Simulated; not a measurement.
## Zr2Au: course of a relaxation

The calculation used DFT PBEsol, scalar-relativistic, plane waves, PAW. (420 eV cutoff, 22×22×22 k-mesh, Gaussian smearing of 0.10 eV, no spin polarisation)

What was changed: relaxed at 60 GPa.

Spin–orbit coupling is left out, which can shift energies with elements as heavy as these.

Other phases may be more stable at this pressure.

Command:

```bash
dft run input.yaml --threads 1 --pin off --max-ram 2560MiB --backend cpu --events-out ev --progress --plain --runs-dir out
```

Input:

```yaml
crystal:
  lattice:
    - [-1.379229448, 1.379229448, 6.1362885808]
    - [1.379229448, -1.379229448, 6.1362885808]
    - [1.379229448, 1.379229448, -6.1362885808]
  atoms:
    - { symbol: Zr, position: [0.3379243541, 0.3379243541, 0.0] }
    - { symbol: Zr, position: [0.6620756459, 0.6620756459, 0.0] }
    - { symbol: Au, position: [0.0, 0.0, 0.0] }
basis:
  ecutwfc: 420
kpoints:
  mp_grid: { grid: [22, 22, 22] }
hamiltonian:
  xc: pbesol
scf:
  occupations: { method: gaussian, width: 0.1 }
output:
  forces: true
  stress: true
  eigenvalues: true
relax:
  adjacent_minimum: "off"
  f_tol: 0.008
  max_steps: 50
  cell: { stress_tol: 0.08, p_target: 60.0 }
```

F is the free energy. Steps run on the plane waves of an earlier cell, but the last one, and at times one on the way, on a freshly chosen basis, so a repeated geometry can differ a little in energy. The relaxation lowers the enthalpy F + PV at the target pressure, so F itself can rise.

At step 2 F + PV rises: a step can overshoot before the optimiser corrects it.

Steps:

```
step F − F(1) (eV) largest force component (eV/Å) V (Å³/atom) P (GPa)
   1         0.0000                           0.269       15.564    52.01
   2         2.0043                           1.455       14.017    87.94
   3         0.4127                           0.038       15.141    59.50
   4         0.5333                           0.046       15.027    61.26
   5         0.4691                           0.016       15.083    59.97
   6         0.4700                           0.001       15.083    60.00
   7         0.4705                           0.001       15.083    60.00
```

Relaxed structure:

```xyz
3
Lattice="-1.3436 1.3436 6.2661 1.3436 -1.3436 6.2661 1.3436 1.3436 -6.2661" Properties=species:S:1:pos:R:3 pbc="T T T"
Zr    0.0000    0.0000    4.2158
Zr    0.0000    0.0000    8.3163
Au    0.0000    0.0000    0.0000
```

The structure is tetragonal, space group I4/mmm (No. 139). Conventional cell: a = 2.687 Å, b = 2.687 Å, c = 12.532 Å, α = 90.00°, β = 90.00°, γ = 90.00°. Around Zr (site symmetry 4mm) lie 8 Zr at 2.69 to 2.88 Å and 4 Au at 2.80 Å. Au (site symmetry 4/mmm) has 4 Au at 2.69 Å and 8 Zr at 2.80 Å as nearest neighbours.

The run converged. The run took 5.7 min on 1 thread of Arm Neoverse V2, with other jobs on the host, peak memory 1 GiB.